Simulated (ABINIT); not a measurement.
# VO2 (Pnnm) in ABINIT: single point with LDA

Aim: the single point of VO2 with LDA.

Everything below comes from runs of ABINIT 10.8.3 (patched build). Logs are shortened: lines on timing, memory, paths and dates and some standing lists are left out, and cuts for length are marked. The log counts tension as positive stress, the text compression.

### 1 Starting point

The structure is orthorhombic, space group Pnnm (No. 58). Conventional cell: a = 4.479 Å, b = 4.530 Å, c = 3.038 Å, α = 90.00°, β = 90.00°, γ = 90.00°. V (site symmetry 2/m) has 6 O at 1.91 to 1.99 Å as nearest neighbours. O (site symmetry m) has 3 V at 1.91 to 1.99 Å as nearest neighbours.

The cell is a database's computed one.

### 2 Single point, LDA, collinear spin, ferromagnetic start

Input file run.abi:

```
# Pseudopotentials
pp_dirpath "./"
pseudos "V.LDA_PW-JTH.xml, O.LDA_PW-JTH.xml"

# Structure
acell 3*1.0
rprim
     8.4636184396     0.0000000000     0.0000000000
     0.0000000000     8.5595371582     0.0000000000
     0.0000000000     0.0000000000     5.7400620008
ntypat 2
znucl 23 8
natom 6
typat 1 1 2 2 2 2
xred
     0.5000000000     0.5000000000     0.0000000000
     0.0000000000     0.0000000000     0.5000000000
     0.7902670000     0.1916740000     0.0000000000
     0.2097330000     0.8083260000     0.0000000000
     0.7097330000     0.6916740000     0.5000000000
     0.2902670000     0.3083260000     0.5000000000
chkprim 0
chksymtnons 0
tolsym 1.0e-6

# Plane-wave basis
ecut 625.861884 eV
pawecutdg 45.0

# k points
kptopt 1
ngkpt 2 2 4
nshiftk 1
shiftk 0.0 0.0 0.0

# Exchange and correlation
ixc 7

# Bands and occupations
nband 31
occopt 3
tsmear 0.00183747

# Spin
nsppol 2
spinat
     0.0000000000     0.0000000000     2.0000000000
     0.0000000000     0.0000000000     2.0000000000
     0.0000000000     0.0000000000     0.0000000000
     0.0000000000     0.0000000000     0.0000000000
     0.0000000000     0.0000000000     0.0000000000
     0.0000000000     0.0000000000     0.0000000000

# SCF cycle
nstep 100
tolvrs 1.0e-9

# Output
iomode 3
prtwf 0
prtden 0
prteig 0
prtebands 0
enunit 2
```

Potentials or basis: JTH PAW LDA v2.0.

Command:

```sh
$ abinit run.abi > log 2>&1
```

run.abo:

```text
.Version 10.8.3 of ABINIT
 Symmetries : space group Pn n m (# 58); Bravais oP (primitive ortho.)
================================================================================
 Values of the parameters that define the memory need of the present run
     intxc =       0    ionmov =       0      iscf =      17    lmnmax =      18
     lnmax =       6     mgfft =      40  mpssoang =       3    mqgrid =    3001
     natom =       6  nloc_mem =       2    nspden =       2   nspinor =       1
    nsppol =       2      nsym =       8    n1xccc =       1    ntypat =       2
    occopt =       3   xclevel =       1
       mpw =        2198          nfft =       43200          nkpt =          12
 PAW method is used; the additional fine FFT grid is defined by:
   mgfftf=        54    nfftf =    104976
================================================================================
================================================================================

--------------------------------------------------------------------------------
------------- Echo of variables that govern the present computation ------------
--------------------------------------------------------------------------------
 -outvars: echo values of preprocessed input variables --------
            acell      1.0000000000E+00  1.0000000000E+00  1.0000000000E+00 Bohr
              amu      5.09415000E+01  1.59994000E+01
          chkprim           0
      chksymtnons           0
             ecut      2.30000000E+01 Hartree
           enunit           2
              ixc           7
         kptrlatt        2    0    0      0    2    0      0    0    4
          kptrlen      1.69272369E+01
            natom           6
            nband          31
            ngfft          40      40      27
          ngfftdg          54      54      36
             nkpt          12
           nspden           2
           nsppol           2
            nstep         100
             nsym           8
           ntypat           2
           occopt           3
        pawecutdg      4.50000000E+01 Hartree
           prtden           0
        prtebands           0
           prteig           0
            prtwf           0
            rprim      8.4636184396E+00  0.0000000000E+00  0.0000000000E+00
                       0.0000000000E+00  8.5595371582E+00  0.0000000000E+00
                       0.0000000000E+00  0.0000000000E+00  5.7400620008E+00
          spgroup          58
           spinat      0.0000000000E+00  0.0000000000E+00  2.0000000000E+00
                       0.0000000000E+00  0.0000000000E+00  2.0000000000E+00
                       0.0000000000E+00  0.0000000000E+00  0.0000000000E+00
                       0.0000000000E+00  0.0000000000E+00  0.0000000000E+00
                       0.0000000000E+00  0.0000000000E+00  0.0000000000E+00
                       0.0000000000E+00  0.0000000000E+00  0.0000000000E+00
           tolsym      1.00000000E-06
           tolvrs      1.00000000E-09
           tsmear      1.83747000E-03 Hartree
            typat      1  1  2  2  2  2
[... 243 lines left out ...]
   5.27736    5.49938    5.63058    5.64427    5.67874    7.75591    7.96549
 prteigrs : prtvol=0 or 1, do not print more k-points.

 Eigenvalues (   eV  ) for nkpt=  12  k points, SPIN DOWN:
 kpt#   1, nband= 31, wtk=  0.06250, kpt=  0.0000  0.0000  0.0000 (reduced coord)
 -58.31539  -58.30538  -32.54820  -32.54296  -32.43425  -32.41079  -32.36913  -32.36542
 -13.40104  -11.92887  -11.45070  -11.43976   -1.21178   -0.56744   -0.26818    0.94632
   0.97053    1.98160    2.20517    2.26742    3.90010    4.29507    4.30650    4.74186
   6.34038    6.46524    6.60121    6.62727    6.66927    8.54506    8.75924
 prteigrs : prtvol=0 or 1, do not print more k-points.

--- !EnergyTerms
iteration_state     : {dtset: 1, }
comment             : Components of total free energy in Hartree
kinetic             :  4.94893439059228E+01
hartree             :  4.99707208490831E+01
xc                  : -1.91199073247907E+01
Ewald energy        : -1.47328975130497E+02
psp_core            :  7.40512540369676E+00
local_psp           : -1.58718670105978E+02
PAW spherical_terms :  9.17980867719099E+00
internal            : -2.09122553725372E+02
'-kT*entropy'       : -1.06136442126423E-03
total_energy        : -2.09123615089793E+02
total_energy_eV     : -5.69054346336423E+03
...

--- !EnergyTermsDC
iteration_state     : {dtset: 1, }
comment             : '"Double-counting" decomposition of free energy'
band_energy         : -2.48189452514065E+01
Ewald energy        : -1.47328975130497E+02
psp_core            :  7.40512540369676E+00
xc_dc               : -4.44110206398342E+01
PAW spherical_terms :  3.12643654338487E-02
internal            : -2.09122551252607E+02
'-kT*entropy'       : -1.06136442126423E-03
total_energy_dc     : -2.09123612617029E+02
total_energy_dc_eV  : -5.69054339607687E+03
...

--- !EnergyTermsWithPAWCore
iteration_state     : {dtset: 1, }
comment             : 'Components of total free energy, including PAW core contributions'
Total energy        : -2.19427501760521E+03
Total energy DC     : -2.19427501513245E+03
Total energy (eV)   : -5.97092650339622E+04
Total energy DC (eV): -5.97092649666749E+04
...

 Cartesian components of stress tensor (hartree/bohr^3)
  sigma(1 1)=  5.22764456E-04  sigma(3 2)=  0.00000000E+00
  sigma(2 2)=  4.93791458E-04  sigma(3 1)=  0.00000000E+00
  sigma(3 3)=  1.19360678E-03  sigma(2 1)=  0.00000000E+00

-Cartesian components of stress tensor (GPa)         [Pressure= -2.1675E+01 GPa]
- sigma(1 1)=  1.53802613E+01  sigma(3 2)=  0.00000000E+00
- sigma(2 2)=  1.45278463E+01  sigma(3 1)=  0.00000000E+00
- sigma(3 3)=  3.51171237E+01  sigma(2 1)=  0.00000000E+00

== END DATASET(S) ==============================================================
================================================================================

 -outvars: echo values of variables after computation  --------
            acell      1.0000000000E+00  1.0000000000E+00  1.0000000000E+00 Bohr
           etotal     -2.0912361262E+02
            fcart     -0.0000000000E+00 -0.0000000000E+00 -0.0000000000E+00
                      -0.0000000000E+00 -0.0000000000E+00 -0.0000000000E+00
                       4.7714472174E-03 -1.9442676157E-03 -0.0000000000E+00
                      -4.7714472174E-03  1.9442676157E-03 -0.0000000000E+00
                      -4.7714472174E-03 -1.9442676157E-03 -0.0000000000E+00
                       4.7714472174E-03  1.9442676157E-03 -0.0000000000E+00
            rprim      8.4636184396E+00  0.0000000000E+00  0.0000000000E+00
                       0.0000000000E+00  8.5595371582E+00  0.0000000000E+00
                       0.0000000000E+00  0.0000000000E+00  5.7400620008E+00
           strten      5.2276445587E-04  4.9379145810E-04  1.1936067754E-03
                       0.0000000000E+00  0.0000000000E+00  0.0000000000E+00
           xangst      2.2393769985E+00  2.2647559985E+00  0.0000000000E+00
                       0.0000000000E+00  0.0000000000E+00  1.5187549990E+00
                       3.5394114849E+00  8.6818968250E-01  0.0000000000E+00
                       9.3934251205E-01  3.6613223144E+00  0.0000000000E+00
                       3.1787195105E+00  3.1329456810E+00  1.5187549990E+00
                       1.3000344864E+00  1.3965663160E+00  1.5187549990E+00
             xred      5.0000000000E-01  5.0000000000E-01  0.0000000000E+00
                       0.0000000000E+00  0.0000000000E+00  5.0000000000E-01
                       7.9026700000E-01  1.9167400000E-01  0.0000000000E+00
                       2.0973300000E-01  8.0832600000E-01  0.0000000000E+00
                       7.0973300000E-01  6.9167400000E-01  5.0000000000E-01
                       2.9026700000E-01  3.0832600000E-01  5.0000000000E-01
 Calculation completed.
```

Wall time 48 s (1 thread of Arm Neoverse V2, shared host); peak memory 0.13 GiB.

Results:

| Quantity | Value |
| --- | --- |
| Free energy | -5690.5434 eV |
| Pressure | -21.7 GPa |
| Largest force | 0.265 eV/Å |
| Band gap on the k mesh | none (metal or under the smearing width) |
| Net moment | 2.00 μB per cell |
| Site moments | V +1.02; O -0.05 μB |

Forces on the atoms (eV/Å):
```
V    0.000  0.000  0.000
V    0.000  0.000  0.000
O    0.245 -0.100  0.000
O   -0.245  0.100  0.000
O   -0.245 -0.100  0.000
O    0.245  0.100  0.000
```

Caveat: the k mesh is coarse (spacing up to 0.70 Å⁻¹), so the values aren't converged; so large a pressure means that the cell lies far from this level's equilibrium, or that cutoff or potentials fall short; semilocal functionals often make such compounds metallic where correlation or magnetic order opens a gap, which also shifts bond lengths; the atomic spheres overlap. With open d or f shells a metallic result of LDA can be an artefact of self-interaction; +U or a hybrid may open a gap.
